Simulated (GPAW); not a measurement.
# CsSnBr3 (Pm-3m) in GPAW: a series of runs

Aim: see how the results for CsSnBr3 move with the level of theory and the settings. Levels: BLYP+D3(BJ), PBE. Tasks: equation of state, one-shot levels of the hybrid HSE06.

Program: GPAW 26.7.0. These are calculated values, not measurements. Logs are shortened: lines on timing, memory, paths and dates and some standing lists are left out, and cuts for length are marked. The log counts tension as positive stress, the text compression.

## Step 1: Starting point

Symmetry: Pm-3m, No. 221, cubic system. Conventional cell: a = 5.839 Å, b = 5.839 Å, c = 5.839 Å, α = 90.00°, β = 90.00°, γ = 90.00°. Cs (site symmetry m-3m) is surrounded by 12 Br at 4.13 Å. Sn (site symmetry m-3m) is surrounded by 6 Br at 2.92 Å. Br (site symmetry 4/mmm) has 2 Sn at 2.92 Å as nearest neighbours.

The cell is a database's computed one.

## Step 2: Equation of state, BLYP+D3(BJ)

The input, run.py:

```python
from ase.calculators.mixing import SumCalculator
from ase.eos import EquationOfState
from ase.io import Trajectory, read
from ase.units import GPa
from dftd3.ase import DFTD3
from gpaw import GPAW, PW, setup_paths

setup_paths.insert(0, '.')

atoms = read('CsSnBr3.cif')

traj = Trajectory('eos.traj', 'w')
volumes, energies = [], []
for x in [0.94, 0.96, 0.98, 1.0, 1.02, 1.04, 1.06]:
    a = atoms.copy()
    a.set_cell(atoms.cell * x**(1 / 3), scale_atoms=True)
    calc = GPAW(mode=PW(600),
                xc='BLYP',
                kpts={'size': (4, 4, 4), 'gamma': True},
                occupations={'name': 'fermi-dirac', 'width': 0.05},
                nbands=37,
                convergence={'density': 1e-05, 'energy': 1e-05},
                eigensolver='davidson',
                maxiter=150,
                txt=f'eos-{x:.2f}.txt')
    a.calc = SumCalculator([calc, DFTD3(method='blyp', damping='d3bj')])
    energies.append(a.get_potential_energy())
    volumes.append(a.get_volume())
    p = -a.get_stress()[:3].mean() / GPa
    calc.write(f'eos-{x:.2f}.gpw')
    traj.write(a)
    print(f'{x:.2f} {volumes[-1]:10.4f} A^3 {energies[-1]:14.6f} eV {p:9.3f} GPa', flush=True)

v0, e0, B = EquationOfState(volumes, energies, eos='birchmurnaghan').fit()
print(f'V0 = {v0:.4f} A^3, E0 = {e0:.6f} eV, B0 = {B / GPa:.2f} GPa')
```

The input, CsSnBr3.cif:

```cif
data_CsSnBr3
_cell_length_a 5.83900561
_cell_length_b 5.83900561
_cell_length_c 5.83900561
_cell_angle_alpha 90.00000000
_cell_angle_beta 90.00000000
_cell_angle_gamma 90.00000000
_space_group_name_H-M_alt 'Pm-3m'
_space_group_name_Hall '-P 4 2 3'
_space_group_IT_number 221
loop_
_space_group_symop_operation_xyz
'x,y,z'
'-x,-y,-z'
'-y,x,z'
'y,-x,-z'
'-x,-y,z'
'x,y,-z'
'y,-x,z'
'-y,x,-z'
'x,-y,-z'
'-x,y,z'
'-y,-x,-z'
'y,x,z'
'-x,y,-z'
'x,-y,z'
'y,x,-z'
'-y,-x,z'
'z,x,y'
'-z,-x,-y'
'z,-y,x'
'-z,y,-x'
'z,-x,-y'
'-z,x,y'
'z,y,-x'
'-z,-y,x'
'-z,x,-y'
'z,-x,y'
'-z,-y,-x'
'z,y,x'
'-z,-x,y'
'z,x,-y'
'-z,y,x'
'z,-y,-x'
'y,z,x'
'-y,-z,-x'
'x,z,-y'
'-x,-z,y'
'-y,z,-x'
'y,-z,x'
'-x,z,y'
'x,-z,-y'
'-y,-z,x'
'y,z,-x'
'-x,-z,-y'
'x,z,y'
'y,-z,-x'
'-y,z,x'
'x,-z,y'
'-x,z,-y'
loop_
_atom_site_label
_atom_site_type_symbol
_atom_site_symmetry_multiplicity
_atom_site_Wyckoff_symbol
_atom_site_fract_x
_atom_site_fract_y
_atom_site_fract_z
_atom_site_occupancy
Cs1 Cs 1 a 0.0000000000 0.0000000000 0.0000000000 1
Sn1 Sn 1 b 0.5000000000 0.5000000000 0.5000000000 1
Br1 Br 3 c 0.0000000000 0.5000000000 0.5000000000 1
```

Potentials or basis: PAW data sets generated in the run's folder for this functional, pw.

Command:

```console
$ gpaw-setup -f BLYP Br Cs Sn
$ OMP_NUM_THREADS=1 python run.py
```

The program printed:

```text
__  _  _
 | _ |_)|_||  |
 |__||  | ||/\| - 26.7.0

Input parameters:
  mode=PW(ecut=600.0),
  convergence={'density': 1e-05, 'energy': 1e-05},
  eigensolver=Davidson(niter=2),
  kpts=MonkhorstPack(size=(4, 4, 4), gamma=True),
  maxiter=150,
  nbands=37,
  occupations=Occupations(name='fermi-dirac', width=0.05),
  xc=XC(name='BLYP')

Diagonalizing LCAO Hamiltonian
Converting LCAO to pw mode
     .-------------.
    /|             |
   / |             |
  /  |             |
 *   |             |
 | Br|    Sn       |
 |   |             |
 |   .--Br---------.
 |  /             /
 | /      Br     /
 |/             /
 Cs------------*

Atoms  # Å, Bohr magnetons
|   | symbol |        x |        y |        z |    initial magnetic moments |
|---|--------|----------|----------|----------|-----------------------------|
| 0 |     Cs | 0.000000 | 0.000000 | 0.000000 | ( 0.0000,  0.0000,  0.0000) |
| 1 |     Sn | 2.859904 | 2.859904 | 2.859904 | ( 0.0000,  0.0000,  0.0000) |
| 2 |     Br | 0.000000 | 2.859904 | 2.859904 | ( 0.0000,  0.0000,  0.0000) |
| 3 |     Br | 2.859904 | 0.000000 | 2.859904 | ( 0.0000,  0.0000,  0.0000) |
| 4 |     Br | 2.859904 | 2.859904 | 0.000000 | ( 0.0000,  0.0000,  0.0000) |

Unit cell  # Å
| periodic |        x |        y |        z |  lengths |    angles |
|----------|----------|----------|----------|----------|-----------|
|      yes | 5.719809 | 0.000000 | 0.000000 | 5.719809 | 90.000000 |
|      yes | 0.000000 | 5.719809 | 0.000000 | 5.719809 | 90.000000 |
|      yes | 0.000000 | 0.000000 | 5.719809 | 5.719809 | 90.000000 |

Number of symmetries: 48
Symmetry operations  # r_c * U_cc + t_c -> r_c
|    | kind |            matrix            |
|----|------|------------------------------|
|  0 |  E   |  1, 0, 0,  0, 1, 0,  0, 0, 1 |
|  1 |  σ   |  1, 0, 0,  0, 1, 0,  0, 0,-1 |
|  2 |  σ   |  1, 0, 0,  0, 0, 1,  0, 1, 0 |
|  3 |  C4  |  1, 0, 0,  0, 0, 1,  0,-1, 0 |
|  4 |  C4  |  1, 0, 0,  0, 0,-1,  0, 1, 0 |
|  5 |  σ   |  1, 0, 0,  0, 0,-1,  0,-1, 0 |
|  6 |  σ   |  1, 0, 0,  0,-1, 0,  0, 0, 1 |
|  7 |  C2  |  1, 0, 0,  0,-1, 0,  0, 0,-1 |
|  8 |  σ   |  0, 1, 0,  1, 0, 0,  0, 0, 1 |
|  9 |  C2  |  0, 1, 0,  1, 0, 0,  0, 0,-1 |
| 10 |  C3  |  0, 1, 0,  0, 0, 1,  1, 0, 0 |
| 11 |  S6  |  0, 1, 0,  0, 0, 1, -1, 0, 0 |
| 12 |  S6  |  0, 1, 0,  0, 0,-1,  1, 0, 0 |
| 13 |  C3  |  0, 1, 0,  0, 0,-1, -1, 0, 0 |
| 14 |  C4  |  0, 1, 0, -1, 0, 0,  0, 0, 1 |
| 15 |  S4  |  0, 1, 0, -1, 0, 0,  0, 0,-1 |
| 16 |  C3  |  0, 0, 1,  1, 0, 0,  0, 1, 0 |
| 17 |  S6  |  0, 0, 1,  1, 0, 0,  0,-1, 0 |
| 18 |  σ   |  0, 0, 1,  0, 1, 0,  1, 0, 0 |
| 19 |  C4  |  0, 0, 1,  0, 1, 0, -1, 0, 0 |
| 20 |  C2  |  0, 0, 1,  0,-1, 0,  1, 0, 0 |
| 21 |  S4  |  0, 0, 1,  0,-1, 0, -1, 0, 0 |
| 22 |  S6  |  0, 0, 1, -1, 0, 0,  0, 1, 0 |
| 23 |  C3  |  0, 0, 1, -1, 0, 0,  0,-1, 0 |
| 24 |  S6  |  0, 0,-1,  1, 0, 0,  0, 1, 0 |
| 25 |  C3  |  0, 0,-1,  1, 0, 0,  0,-1, 0 |
| 26 |  C4  |  0, 0,-1,  0, 1, 0,  1, 0, 0 |
| 27 |  σ   |  0, 0,-1,  0, 1, 0, -1, 0, 0 |
| 28 |  S4  |  0, 0,-1,  0,-1, 0,  1, 0, 0 |
| 29 |  C2  |  0, 0,-1,  0,-1, 0, -1, 0, 0 |
| 30 |  C3  |  0, 0,-1, -1, 0, 0,  0, 1, 0 |
| 31 |  S6  |  0, 0,-1, -1, 0, 0,  0,-1, 0 |
| 32 |  C4  |  0,-1, 0,  1, 0, 0,  0, 0, 1 |
| 33 |  S4  |  0,-1, 0,  1, 0, 0,  0, 0,-1 |
| 34 |  S6  |  0,-1, 0,  0, 0, 1,  1, 0, 0 |
| 35 |  C3  |  0,-1, 0,  0, 0, 1, -1, 0, 0 |
| 36 |  C3  |  0,-1, 0,  0, 0,-1,  1, 0, 0 |
[... 91 lines left out ...]
    cutoffs:
      filter: 2.23  # [Å]
      core: 2.35  # [Å]
    projectors
    | kind |    occ | energy [eV] | rcut [Å] |
    |------|--------|-------------|----------|
    |   5s |  2.000 |     -10.458 |    1.201 |
    |   5p |  2.000 |      -3.591 |    1.270 |
    |   4d | 10.000 |     -25.617 |    1.185 |
    |    s |        |      16.754 |    1.201 |
    |    p |        |      23.621 |    1.270 |
    |    d |        |       1.594 |    1.185 |

    Using partial waves for Sn as LCAO basis

  Br:
    name:    Bromine
    Z:       35.0
    valence: 7
    core:    28
    charge:  0.0  # [|e|]
    compensation charges:
      type: gauss
      rc: 0.35  # [Å]
      lmax: 2
    cutoffs:
      filter: 1.98  # [Å]
      core: 2.38  # [Å]
    projectors
    | kind |    occ | energy [eV] | rcut [Å] |
    |------|--------|-------------|----------|
    |   4s |  2.000 |     -20.017 |    1.111 |
    |   4p |  5.000 |      -7.710 |    1.111 |
    |    s |        |       7.195 |    1.111 |
    |    p |        |      19.501 |    1.111 |
    |    d |        |       0.000 |    1.111 |

    Using partial waves for Br as LCAO basis

Reference energy: -592589.332086  # eV

eigensolver:
  Davidson
  Converge bands: occupied
  niter=2

density mixing:
  MSR1-Mixer
  Pratt-step length: 0.05
  Maximum mixing coefficient: 0.75
  Old densities: 10
  SVD Regularization: 0.005
  Good broyden scale: 1.0
  Trust region scale: 1.0
  Backstep threshold: 4.0
  History deletion threshold: 6.0
  Fourier metric: weight=20.0, sigma=0.015

occupation numbers:
  Fermi-Dirac:
    width: 0.0500  # eV

poisson solver:
  ecut: 4800.0  # eV

xc functional:
  name: BLYP with 2 nearest neighbor stencil

convergence criteria:
- Maximum integral of absolute [dens]ity change: 1e-05 electrons / valence electron
- Maximum [total energy] change in last 3 cyles: 1e-05 eV / valence electron
- Maximum integral of absolute [eigenst]ate change: 4e-08 eV^2 / valence electron
maximum number of iterations: 150

SCF iterations
|iter     | |      energy | eigst |  dens |
|---------|-|-------------|-------|-------|
|iter:   1| |  -14.445785 | -0.39 |       |
|iter:   2| |  -14.353610 | -1.97 | -1.28 |
|iter:   3| |  -13.950202 | -2.00 | -1.33 |
|iter:   4| |  -13.946696 | -3.51 | -1.88 |
|iter:   5| |  -13.947532 | -4.34 | -2.31 |
|iter:   6| |  -13.947605 | -5.24 | -3.18 |
|iter:   7| |  -13.947616c| -6.16 | -3.65 |
|iter:   8| |  -13.947618c| -6.90 | -4.26 |
|iter:   9| |  -13.947618c| -7.73c| -5.25c|

Converged in 9 steps
Energy contributions relative to reference atoms: (reference = -592589.332086)

Energy contributions:
  Kinetic:          42.293591
  Coulomb:         -39.808378
  Zero:             -0.087028
  External:          0.000000
  Xc:              -16.345357
  Entropy:          -0.000892
  Spinorbit:         0.000000
  ----------------------------
  Free energy:     -13.948063
  Extrapolated:    -13.947618

dipole moment: (-54.926572, -54.926572, -54.926572)  # |e|*Ang

Fermi level: 4.602
Eigenvalues  # (at kpt = [0.000, 0.000, 0.000])
| band index |      eig [eV] | occ [0-2] |
|------------|---------------|-----------|
|          0 |       -18.119 |     2.000 |
|        ... |               |           |
|         14 |        -1.266 |     2.000 |
|         15 |        -1.266 |     2.000 |
|         16 |         1.066 |     2.000 |
|         17 |         1.066 |     2.000 |
|         18 |         1.066 |     2.000 |
|         19 |         1.231 |     2.000 |
[... 8 lines left out ...]
|         28 |         9.510 |     0.000 |
|         29 |         9.510 |     0.000 |
|        ... |               |           |
|         36 |        13.740 |     0.000 |

Gap: 0.322 eV
Transition (v -> c):
  (s=0, k=9, n=21, [0.50, 0.50, 0.50]) -> (s=0, k=9, n=22, [0.50, 0.50, 0.50])
No difference between direct/indirect transitions

Stress tensor  # eV/Ang^3
|         x |         y |         z |
|-----------|-----------|-----------|
| -0.025094 |  0.000000 |  0.000000 |
|  0.000000 | -0.025094 |  0.000000 |
|  0.000000 |  0.000000 | -0.025094 |

# Writing to eos-0.94.gpw (mode='')
```

stdout:

```text
0.94   187.1305 A^3     -16.647164 eV     1.789 GPa
0.96   191.1120 A^3     -16.684697 eV     1.198 GPa
0.98   195.0935 A^3     -16.708095 eV     0.664 GPa
1.00   199.0750 A^3     -16.718887 eV     0.185 GPa
1.02   203.0565 A^3     -16.718321 eV    -0.244 GPa
1.04   207.0380 A^3     -16.707663 eV    -0.629 GPa
1.06   211.0195 A^3     -16.687942 eV    -0.973 GPa
V0 = 200.8464 A^3, E0 = -16.719952 eV, B0 = 21.83 GPa
```

eos-0.98.txt:

```text
SCF iterations
|iter     | |      energy | eigst |  dens |
|---------|-|-------------|-------|-------|
|iter:   1| |  -14.676665 | -0.43 |       |
|iter:   2| |  -14.570006 | -2.02 | -1.27 |
|iter:   3| |  -14.117739 | -1.98 | -1.31 |
|iter:   4| |  -14.114589 | -3.51 | -1.87 |
|iter:   5| |  -14.115476 | -4.27 | -2.28 |
[... 44 lines left out ...]
|        ... |               |           |
|         36 |        13.111 |     0.000 |

Gap: 0.545 eV
Transition (v -> c):
  (s=0, k=9, n=21, [0.50, 0.50, 0.50]) -> (s=0, k=9, n=22, [0.50, 0.50, 0.50])
No difference between direct/indirect transitions

Stress tensor  # eV/Ang^3
|         x |         y |         z |
|-----------|-----------|-----------|
| -0.017097 |  0.000000 |  0.000000 |
|  0.000000 | -0.017097 |  0.000000 |
|  0.000000 |  0.000000 | -0.017097 |

# Writing to eos-0.98.gpw (mode='')
```

Run time: 3.6 min. Hardware: 1 thread of Arm Neoverse V2, shared host; peak memory 0.5 GiB.

What came out:

```
Equilibrium volume                      : 40.17 Å³/atom
Bulk modulus                            : 22 GPa
Pressure derivative of the bulk modulus : 4.5
```

Energy against volume, from the lowest point:
| volume (Å³/atom) | energy (meV/atom) |
| --- | --- |
| 37.426 | 14.26 |
| 38.222 | 6.81 |
| 39.019 | 2.15 |
| 39.815 | 0.00 |
| 40.611 | 0.12 |
| 41.408 | 2.25 |
| 42.204 | 6.19 |

Spin-orbit coupling is left out, which matters for the levels of Cs.

(Continued in part 2 of 2.)
